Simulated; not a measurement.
# Computed properties of Li₃VS₄ (P-43m)

All numbers come from a PAW code. (Simulation; spin polarisation is off.)

Li₃VS₄ (P-43m) from a database structure, relaxed with r2SCAN. It is cubic, P-43m (No. 215); a = 5.933 Å in the conventional setting, 26.11 Å³ an atom. Li is surrounded by 4 S at 2.46 Å; V is surrounded by 4 S at 2.15 Å; S is surrounded by 1 V at 2.15 Å and 3 Li at 2.46 Å.

```
CELL_PARAMETERS angstrom
5.93341 0.00000 0.00000
0.00000 5.93341 0.00000
0.00000 0.00000 5.93341
ATOMIC_POSITIONS crystal
Li 0.00000 0.00000 0.50000
Li 0.00000 0.50000 0.00000
Li 0.50000 0.00000 0.00000
V 0.00000 0.00000 0.00000
S 0.20891 0.20891 0.20891
S 0.20891 0.79109 0.79109
S 0.79109 0.20891 0.79109
S 0.79109 0.79109 0.20891
```

Band edges at fixed r2SCAN geometry:
```
 level  k mesh  gap (eV)      kind  edges  least direct gap (eV)       rough cost
   PBE   4×4×4      1.93  indirect  M → Γ                   2.18  10 core-seconds
r2SCAN   4×4×4      2.18  indirect  M → Γ                   2.43   9 core-seconds
 HSE06   4×4×4      3.00  indirect  M → Γ                   3.28   4 core-minutes
  PBE0   4×4×4      3.74  indirect  M → Γ                   4.02   4 core-minutes
```
PBE: smearing of 0.02 eV; the others have fixed occupations.
Wave cutoffs: 420 eV, 500 eV (r2SCAN).
Costs come from shared machines and give only the order; PBE's includes the band path. The runs had 4 threads of Intel(R) Xeon(R) 6975P-C (Granite Rapids), with other jobs on the host.

The HSE06 gap is indirect, 3.00 eV (M to Γ), below the direct gap of 3.28 eV at M.

r2SCAN covers 23 % of the step from PBE to HSE06. Among these functionals the gap stays indirect.

r2SCAN (ground state on 4×4×4): ε∞: 3.06 in all directions. Born charges, averaged over directions: Li +0.77, V +1.79, S -1.02 e.

The meshes of the hybrids are coarse, so their gaps aren't converged to the digits shown.
